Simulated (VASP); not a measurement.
Set up this calculation in VASP 6.6.1, as the native input.

* Task: single point
* Functional: PBEsol
* Potentials or basis: VASP PAW PBE potentials, release 64 (Mn_pv, Se)
* Cutoff: 520 eV
* k mesh: 7 × 7 × 4
* Occupations: gaussian, width 0.05 eV
* Spin: collinear spin, ferromagnetic start
* Starting moments: [4.0, 4.0, 0.0, 0.0] μB
* Hubbard terms: Mn d U = 4 eV
* Further INCAR settings: ALGO = Normal; EDIFF = 1e-06; NBANDS = 31

The structure of MnSe lies in POSCAR:

```
MnSe
1.0
    0.0000000000      2.7239995800      2.7239995800
    2.7239995800      0.0000000000      2.7239995800
    5.4479991600      5.4479991600      0.0000000000
Mn Se
2 2
Direct
    0.0000000000      0.0000000000      0.0000000000
    0.0000000000      0.0000000000      0.5000000000
    0.5000000000      0.5000000000      0.2500000000
    0.5000000000      0.5000000000      0.7500000000
```

These files were run (other wordings do the same):

INCAR

```
PREC = Accurate ; ENCUT = 520
EDIFF = 1E-6 ; ISMEAR = 0
SIGMA = 0.05 ; LREAL = False
LASPH = True ; NELM = 150
ALGO = Normal ; ISIF = 2
LWAVE = False ; LCHARG = False
ISPIN = 2 ; MAGMOM = 4 4 0 0
LORBIT = 11 ; LMAXMIX = 4
LDAU = True ; LDAUTYPE = 2
LDAUL = 2 -1 ; LDAUU = 4 0
LDAUJ = 0 0 ; LDAUPRINT = 1
GGA = PS ; NBANDS = 31
```

KPOINTS

```
regular mesh
0
Gamma
  7 7 4
```

Potentials or basis: VASP PAW PBE potentials, release 64 (Mn_pv, Se).

Command:

```sh
$ cat potpaw_PBE.64/Mn_pv/POTCAR potpaw_PBE.64/Se/POTCAR > POTCAR
$ mpirun -np 1 vasp_std > vasp.out
```

It gave:

```
Pressure                                              : 0.7 GPa
Band gap on the k mesh                                : 0.49 eV
Net moment                                            : 10.00 μB per cell
Site moments                                          : Mn +4.59; Se +0.08 μB
Valence electrons inside the program's atomic spheres : Mn 11.27; Se 3.91
```

Caveat: the PAW data sets were made with another functional, which shifts forces and pressure a little; an odd mesh through Γ misses points on the zone boundary, where band edges often lie; only a ferromagnetic start was run, and an antiferromagnetic order may lie lower in energy.

It took 2.4 min on 1 thread of Intel(R) Xeon(R) 6975P-C (Granite Rapids) (shared host), peak memory 0.4 GiB.
